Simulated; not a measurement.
Relax this structure to zero stress and force, keeping its symmetry:

```xyz
6
Lattice="0.0000 3.9245 3.9245 3.9245 0.0000 3.9245 3.9245 3.9245 0.0000" Properties=species:S:1:pos:R:3 pbc="T T T"
Sr    3.9245    3.9245    3.9245
Sr    5.8868    5.8868    5.8868
Ir    0.9811    0.9811    0.9811
Ir    0.9811    2.9434    2.9434
Ir    2.9434    2.9434    0.9811
Ir    2.9434    0.9811    2.9434
```

All numbers below come from DFT PBE, scalar-relativistic, plane waves, PAW.

Plane waves to 420 eV, a k mesh through Γ of 8×8×8 on the computed 6-atom cell and Gaussian smearing (0.10 eV); no spin polarisation.

Question: What does it relax to?

Answer: The volume decreases by 0.79 Å³/atom to 19.36 Å³/atom, and the energy falls by 13.7 meV/atom. Final structure:
```
CELL_PARAMETERS angstrom
0.00000 3.87271 3.87271
3.87271 0.00000 3.87271
3.87271 3.87271 0.00000
ATOMIC_POSITIONS crystal
Sr 0.50000 0.50000 0.50000
Sr 0.75000 0.75000 0.75000
Ir 0.12500 0.12500 0.12500
Ir 0.62500 0.12500 0.12500
Ir 0.12500 0.12500 0.62500
Ir 0.12500 0.62500 0.12500
```

Spin–orbit coupling is left out, which can shift energies with elements as heavy as these.

Run time: the PBE cell relaxation behind this (6 atoms in its input) took 52 s of wall time on one thread (processor not recorded). The program was a development build.
